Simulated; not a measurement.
# Si: a single-point run

Wanted: a converged single-point run for Si, and a check of what comes out. The structure is shown as the input types it.

Program: an electronic-structure code. Level of theory: DFT, r2SCAN, PAW with the program's default frozen-core files, scalar-relativistic. These are calculated values, not measurements.

**1. The structure to begin with**

The structure is tetragonal, space group I4_1/amd (No. 141). The conventional cell has a = 4.821 Å, b = 4.821 Å, c = 2.702 Å, α = 90.00°, β = 90.00°, γ = 90.00°. Si (site symmetry -4m2) has 6 Si at 2.50 to 2.70 Å as nearest neighbours.

As a file:

```
Si
1.0
    -2.41025    2.41025    1.35106
     2.41025   -2.41025    1.35106
     2.41025    2.41025   -1.35106
Si
2
Cartesian
  2.4103 0.0000 0.6755
  0.0000 0.0000 1.3511
```

**2. Running it**

Input file input.yaml:

```yaml
crystal:
  lattice:
    - [-2.410254171, 2.410254171, 1.3510604995]
    - [2.410254171, -2.410254171, 1.3510604995]
    - [2.410254171, 2.410254171, -1.3510604995]
  atoms:
    - { symbol: Si, position: [0.25, 0.75, 0.5] }
    - { symbol: Si, position: [0.5, 0.5, 0.0] }
kpoints:
  mp_grid: { grid: [16, 16, 16], kspacing: 0.3 }
scf:
  occupations: { method: fermi_dirac, width: 0.08 }
  max_iter: 60
hamiltonian:
  xc: r2scan
  pseudopotentials: { kind: paw }
output:
  forces: true
  stress: true
  eigenvalues: true
  efg: { contact_densities: true }
```

Run with:

```console
$ dft run input.yaml --threads 1 --pin off --max-ram 2048MiB --backend cpu --events-out ev --progress --plain --runs-dir out
```

**Question.** How will this run end, and is anything wrong with its input?

The run ended at the input check. Its message: «invalid value for `kpoints.mp_grid.kspacing`: mutually exclusive with `grid` — set one or the other»

Look at the input: kpoints.mp_grid.kspacing is 0.3. No mesh follows from the k-point block as it stands.

What to do: delete kpoints.mp_grid.kspacing.
